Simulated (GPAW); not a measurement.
ZnSe (Stilleite):

```
Se Zn
1.0
     0.00000    2.83380    2.83380
     2.83380    0.00000    2.83380
     2.83380    2.83380    0.00000
Se Zn
1 1
Cartesian
  4.2507 4.2507 4.2507
  0.0000 0.0000 0.0000
```

| Item | Value |
| --- | --- |
| Program | GPAW 26.7.0 |
| Task | relaxation of cell and atoms |
| Functional | PBEsol |
| Dispersion | D4 |
| Potentials or basis | PAW data sets generated in the run's folder for this functional |
| Cutoff | 600 eV |
| Basis | pw |
| k mesh | 8 × 8 × 8 |
| Occupations | fermi-dirac, width 0.05 eV |
| Spin | no spin polarisation |

At the start: pressure -2.4 GPa; volume 22.76 Å³/atom.

Problem. Where does the relaxation end?

Solution. Over 3 steps the energy falls by 6.2 meV/atom and the volume is 21.89 Å³/atom (-3.8 %); space group F-43m (No. 216, to 0.05 Å).

Step by step:
```
step  energy change (eV)  largest force (eV/Å)  pressure (GPa)  volume (Å³)
   1              0.0000                0.0000           -2.36        45.51
   2             -0.0043                0.0000           -1.94        45.19
   3             -0.0125                0.0000            0.10        43.78
```

Final structure:
```
Se Zn
1.0
     0.00000    2.79742    2.79742
     2.79742    0.00000    2.79742
     2.79742    2.79742    0.00000
Se Zn
1 1
Direct
  0.75000 0.75000 0.75000
  0.00000 0.00000 0.00000
```

Caveat: the real-space grid changes only in steps as the cell moves.

The PBEsol+D4 cell relaxation behind this (2 atoms in its input) took 96 s (wall time) on one thread of Arm Neoverse V1. The host was shared, so the time is rough.
